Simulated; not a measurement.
LiVO2

Computed with an electronic-structure code (plane waves, PAW, 420 eV cutoff): PBE+U (U_eff = 3.2 eV on V 3d), scalar-relativistic, collinear spin, 10×10×5 k-mesh, Gaussian smearing of 0.05 eV; PAW files: the program's generated set soft_2.

```xyz
8
Lattice="1.5169 0.8758 4.9037 -1.4379 -0.8302 9.7752 0.0396 -3.3892 9.7752" Properties=species:S:1:pos:R:3 pbc="T T T"
Li    0.0396   -3.3892    9.7752
V     0.0395    0.0228    7.3394
O     0.0371    0.0214    3.5701
O     0.0419    0.0242   11.1088
Li    0.0198   -1.6946    4.8876
V     0.0593   -1.6718   12.2270
O     0.0569   -1.6732    8.4577
O     0.0617   -1.6704   15.9964
```

The chain of runs began from a cell as deposited in COD, expanded in volume.

Magnetic state: antiferromagnetic, site spin moments V 1.52, -1.52 μB.

Task: Which orbitals make up the states within about 0.6 eV of each band edge?

Result: Valence edge: V 3d 63 %, O 2p 35 %. Conduction edge: V 3d 89 %, O 2p 10 %. Shares are among the projected shells; the gap is 1.70 eV.

Density of states (tetrahedra, averaged over 0.5 eV; states/eV per cell of 8 atoms; energy in eV from the Fermi level; projections on Löwdin-orthogonalised atomic orbitals, summed over sites):

| E | total | O 2p | V 3d up | V 3d down | O 2s | Li 2s |
| --- | --- | --- | --- | --- | --- | --- |
| -6.60 | 2.8 | 1.8 | 0.4 | 0.4 | 0.0 | 0.0 |
| -6.10 | 4.8 | 3.4 | 0.5 | 0.5 | 0.0 | 0.1 |
| -5.60 | 5.8 | 4.6 | 0.3 | 0.3 | 0.1 | 0.2 |
| -5.10 | 5.3 | 4.0 | 0.4 | 0.4 | 0.1 | 0.1 |
| -4.60 | 8.4 | 6.4 | 0.9 | 0.9 | 0.0 | 0.0 |
| -4.10 | 7.1 | 5.8 | 0.5 | 0.5 | 0.1 | 0.0 |
| -3.60 | 7.1 | 6.3 | 0.3 | 0.3 | 0.0 | 0.0 |
| -3.10 | 4.8 | 4.4 | 0.1 | 0.1 | 0.0 | 0.0 |
| -2.60 | 1.5 | 1.4 | 0.0 | 0.0 | 0.0 | 0.0 |
| -2.10 | 0.0 | 0.0 | 0.0 | 0.0 | 0.0 | 0.0 |
| -1.60 | 4.9 | 1.3 | 1.7 | 1.7 | 0.0 | 0.0 |
| -1.10 | 3.1 | 1.2 | 0.9 | 0.9 | 0.0 | 0.0 |
| -0.60 | 0.0 | 0.0 | 0.0 | 0.0 | 0.0 | 0.0 |
| -0.10 | 0.0 | 0.0 | 0.0 | 0.0 | 0.0 | 0.0 |
| 0.40 | 0.0 | 0.0 | 0.0 | 0.0 | 0.0 | 0.0 |
| 0.90 | 1.1 | 0.1 | 0.5 | 0.5 | 0.0 | 0.0 |
| 1.40 | 2.9 | 0.3 | 1.3 | 1.3 | 0.0 | 0.0 |
| 1.90 | 1.0 | 0.1 | 0.4 | 0.4 | 0.0 | 0.0 |
| 2.40 | 3.0 | 0.2 | 1.4 | 1.4 | 0.0 | 0.0 |
| 2.90 | 3.8 | 0.6 | 1.4 | 1.4 | 0.2 | 0.1 |
| 3.40 | 9.5 | 1.4 | 3.9 | 3.9 | 0.2 | 0.0 |
| 3.90 | 6.6 | 0.9 | 2.7 | 2.7 | 0.2 | 0.1 |

The 3d shell leads at both edges but is strongly mixed, between the Mott–Hubbard and the charge-transfer pattern.

Open d and f shells can converge to several self-consistent states; this is the one that the run reached. Site moments are of spin, integrated over atomic spheres.

Time and hardware: the run behind this (8 atoms in its input, 2 SCF iterations) took 96 s of wall time on 4 threads of Arm Neoverse V2, with a peak memory of 4.2 GiB. Launch command: `dft run input.yaml --threads 4 --pin off --max-ram 7168MiB --backend cpu --events-out ev --progress --plain --runs-dir out`. The host was shared with other jobs. The program was a development build.
